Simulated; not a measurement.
## TiCl4: do the settings matter for the field gradients?

Cell: a COD entry, atoms as given.

Space group P2_1/c (No. 14); a = 9.6700, b = 6.4737, c = 9.6820 Å, β = 102.17°.

| site | Wyckoff | site symmetry | x | y | z |
| --- | --- | --- | --- | --- | --- |
| Ti | 4e | 1 | 0.2509 | 0.0767 | 0.1333 |
| Cl5 | 4e | 1 | 0.1897 | 0.3923 | 0.0765 |
| Cl9 | 4e | 1 | 0.0772 | 0.9167 | 0.1957 |
| Cl13 | 4e | 1 | 0.3068 | 0.9203 | 0.9553 |
| Cl17 | 4e | 1 | 0.4314 | 0.0748 | 0.3089 |

One atom of each set is listed.

Reference run. Computed with an electronic-structure code: DFT, PBE, plane waves and PAW, scalar-relativistic, 420 eV cutoff, Γ-centred 3×5×3 k-points, Fermi–Dirac smearing 0.02 eV.

Task: The input is changed as follows: `hamiltonian.hubbard`: not typed → {sites: [{species: Ti, l: d, u_eff: 6.0}], double_counting: fll}; `accuracy`: not typed → high. What happens to V_zz (10²¹ V/m²) and η?

Result: 

```csv
site,V_zz reference,η reference,V_zz changed,η changed
Ti,0.22,0.63,0.24,0.67
Cl5,5.69,0.02,8.05,0.02
Cl9,5.70,0.04,8.05,0.03
Cl13,5.72,0.04,8.09,0.04
Cl17,5.78,0.02,8.16,0.01
```

The largest change of V_zz is on Cl17, from 5.78 to 8.16. In per cent, |V_zz| changes by +41 to +42 on Cl (all sites that start above 0.5). At these positions the changed run has forces up to 0.8 eV/Å, so its atoms aren't at their own equilibrium. SCF iterations: 7 and 14.

On the reference run: The largest force is 0.3 eV/Å, so the atoms aren't at the calculated equilibrium and relaxing them would move these values.

Of two timed runs behind this (inputs of 20 atoms), the shorter took 70 s of wall time and the longer 2 min, on one thread of Arm Neoverse V2. Launch command: `dft run input.yaml --threads 1 --pin off --max-ram 3072MiB --backend cpu --events-out ev --progress --plain --runs-dir out`. The hosts were shared, and the program was a development build.
